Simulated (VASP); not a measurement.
A run of VASP 6.6.1:

INCAR

```
SYSTEM = MgTe
ALGO = Normal
EDIFF = 1E-6
ENCUT = 520
GGA = PS
ISIF = 2
ISMEAR = -1
LASPH = .True.
LCHARG = .True.
LELF = .True.
LREAL = .False.
LVHAR = .True.
LWAVE = .False.
NBANDS = 16
NELM = 100
PREC = Accurate
SIGMA = 0.05
```

File KPOINTS:

```
k-points
0
Gamma
  7 7 4
  0 0 0
```

File POSCAR:

```
MgTe
1.0
    4.2142942202      0.0000000000      0.0000000000
   -2.1071471101      3.6496858537      0.0000000000
    0.0000000000      0.0000000000      6.8621117800
Te Mg
2 2
Direct
    0.6666666667      0.3333333333      0.7500000000
    0.3333333333      0.6666666667      0.2500000000
    0.0000000000      0.0000000000      0.0000000000
    0.0000000000      0.0000000000      0.5000000000
```

Potentials or basis: VASP PAW PBE potentials, release 64 (Te, Mg).

Command:

```bash
$ cat potpaw_PBE.64/Te/POTCAR potpaw_PBE.64/Mg/POTCAR > POTCAR
$ mpirun -np 1 vasp_std > vasp.out
```

Hardware: 1 thread of Intel(R) Xeon(R) Platinum 8488C (Sapphire Rapids) (shared host).

**Question.** Estimate the wall time of this run.

**Answer.** It took 40 s on 1 thread of Intel(R) Xeon(R) Platinum 8488C (Sapphire Rapids) (shared host), peak memory 0.23 GiB. Counts: scf iterations 12, k points 24.
